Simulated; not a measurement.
**GeS: ab initio molecular dynamics**

Computed with an electronic-structure code, DFT PBEsol, scalar-relativistic, plane waves, PAW. The runs took a 420 eV cutoff, a shifted (0.5, 0.5, 0.0 steps) 2×2×1 mesh and Fermi–Dirac smearing (0.02 eV). The mesh is coarse. No spin polarisation.

16 atoms, starting at 1.00 times the perfect crystal's volume (space group Pnma, the cell as given, not relaxed at this level); Langevin thermostat at 200 K (friction 0.05 fs⁻¹), fixed cell; 59 steps of 3 fs. The run is short and not equilibrated.

First frame:

```xyz
16
Lattice="0.0000 3.6500 -4.3000 0.0000 3.6500 4.3000 10.4400 0.0000 0.0000" Properties=species:S:1:pos:R:3 pbc="T T T"
Ge    1.2632    0.9125    0.4558
Ge    1.2632    4.5625    0.4558
Ge    9.1768    6.3875   -0.4558
Ge    9.1768    2.7375   -0.4558
Ge    3.9568    2.7375    2.6058
Ge    3.9568    2.7375   -1.6942
Ge    6.4832    4.5625   -2.6058
Ge    6.4832    4.5625    1.6942
S     8.8949    4.5625   -2.1371
S     8.8949    4.5625    2.1629
S     1.5451    2.7375    2.1371
S     1.5451    2.7375   -2.1629
S     6.7651    2.7375    0.0129
S     6.7651    6.3875    0.0129
S     3.6749    4.5625   -0.0129
S     3.6749    0.9125   -0.0129
```

- Mean temperature over the second half: 194 K
- Mean pressure over the second half (kinetic part included): -1.6 GPa
- Mean potential energy above the perfect crystal (as given, at volume ratio 1; besides heat the difference comes from the crystal's own forces of up to 0.50 eV/Å and pressure of -1.9 GPa; its own run had another smearing, without effect beside its gap): 1 meV/atom
- Mean-square drift of Ge from first to last step (mean shift of all atoms removed): 0.03 Å²
- Mean-square drift of S from first to last step (mean shift of all atoms removed): 0.04 Å²

Pair distribution functions g(r), second half of the run, up to half the cell's height:

```csv
r (Å),Ge-S
2.15,0.0
2.25,0.2
2.35,1.6
2.45,7.6
2.55,5.2
2.65,0.6
```

Along the run (potential energy from its first value; pressure with the kinetic part):

```tsv
t (fs)	T (K)	ΔE_pot (meV/atom)	P (GPa)
0.0	188	0.0	-1.7
6.0	190	-0.4	-1.7
12.0	159	-0.2	-1.8
18.0	194	0.8	-1.7
24.0	159	0.9	-1.8
30.0	182	-0.5	-1.8
36.0	158	-0.4	-1.8
42.0	192	0.4	-1.8
48.0	222	-0.2	-1.8
54.0	208	-2.2	-2.0
60.0	250	-5.5	-2.1
66.0	232	-7.8	-2.1
72.0	213	-8.4	-2.0
78.0	178	-7.5	-1.8
84.0	171	-4.8	-1.6
90.0	153	-1.4	-1.5
96.0	206	1.9	-1.2
102.0	163	4.1	-1.1
108.0	187	3.6	-1.3
114.0	205	2.6	-1.5
120.0	276	1.6	-1.5
126.0	239	-0.8	-1.6
132.0	198	-2.0	-1.6
138.0	197	-2.0	-1.6
144.0	179	-1.5	-1.7
150.0	145	-0.3	-1.8
156.0	227	-0.1	-1.9
162.0	190	0.7	-2.0
168.0	186	1.1	-1.9
174.0	183	0.5	-1.9
```

Wall times with 16 atoms in the input: PBEsol single point, 2.9 s; PBEsol dynamics run, 2 min. They ran on 4 threads (processor not recorded). Launch command: `dft run input.yaml --threads 4 --pin off --max-ram 5120MiB --backend cpu --events-out ev --progress --plain --runs-dir out`. The times give a sense of scale, and aren't a controlled comparison. The program was a development build.
